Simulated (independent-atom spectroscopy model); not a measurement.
**Microprobe k-ratios of ZrCl₂**

Material: ZrCl₂, density 4.208 g/cm³ (from a cell in the Crystallography Open Database). k-ratios are calculated against notional pure-element standards by Monte Carlo with 8000 tracks; absorption is included, secondary fluorescence is not, and H to Be give no line.

Beam 15 keV at normal incidence, take-off angle 40°.

| line | mass share (%) | k-ratio | k / mass fraction | escaping fraction | mean depth (nm) |
| --- | --- | --- | --- | --- | --- |
| Zr Lα | 56.3 | 0.542 | 0.96 | 0.85 | 410 |
| Cl Kα | 43.7 | 0.351 | 0.80 | 0.70 | 400 |

Run: 0.52 s of CPU time on 1 thread of Intel(R) Xeon(R) Processor @ 2.60GHz (shared host), peak memory 0.87 GiB. The time includes the standards where they had not yet been cached.
